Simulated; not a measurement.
Set up this calculation, as the native input.

```
Task                : band structure
Functional          : r2SCAN
Potentials or basis : all-electron LAPW, scalar-relativistic
Cutoff              : 353 eV (chosen from the basis error)
Basis error allowed : 0.002 eV/atom
k mesh              : 10 × 10 × 10
Occupations         : fermi-dirac, width 0.05 eV
Spin                : no spin polarisation
```

SnO2:

```
Sn O
1.0
     1.61709    0.93363    4.80059
    -1.61709    0.93363    4.80059
     0.00000   -1.86726    4.80059
Sn O
1 2
Cartesian
  0.0000 0.0000 7.2009
  0.0000 0.0000 10.9861
  0.0000 0.0000 3.4157
```

Measurements of this composition are mostly on another form, of space group No. 136.

The input as run:

input.yaml

```yaml
crystal:
  lattice:
    - [1.6170930752, 0.9336291223, 4.800592584]
    - [-1.6170930752, 0.9336291223, 4.800592584]
    - [0.0, -1.8672582446, 4.800592584]
  atoms:
    - { symbol: Sn, position: [0.5, 0.5, 0.5] }
    - { symbol: O, position: [0.76283, 0.76283, 0.76283] }
    - { symbol: O, position: [0.23717, 0.23717, 0.23717] }
kpoints:
  mp_grid: { grid: [10, 10, 10] }
  band_path:
    path:
      - [0.0, 0.0, 0.0]
      - [0.5, 0.0, 0.0]
      - [0.5, 0.1918821804, -0.1918821804]
    npoints: 12
scf:
  occupations: { method: fermi_dirac, width: 0.05 }
hamiltonian:
  xc: r2scan
  pseudopotentials: { kind: all_electron, lapw: { basis_error: 0.002 } }
output:
  forces: true
  stress: true
  eigenvalues: true
```

Potentials or basis: all-electron LAPW, scalar-relativistic.

The run is started by

```sh
$ dft run input.yaml --threads 2 --pin off --max-ram 6144MiB --backend cpu --events-out ev --progress --plain --runs-dir out
```

Results of the run:

```
Pressure                : -7.2 GPa
Largest force           : 0.632 eV/Å
Band gap on the k mesh  : 2.44 eV, indirect (least direct gap 2.55 eV)
Band gap along the path : 2.49 eV, indirect (least direct gap 2.55 eV)
```

Caveat: spin-orbit coupling is left out, which moves the levels of the heavy elements.

Run time: 29 s on 2 threads of Arm Neoverse V1 (shared host), peak memory 0.7 GiB.
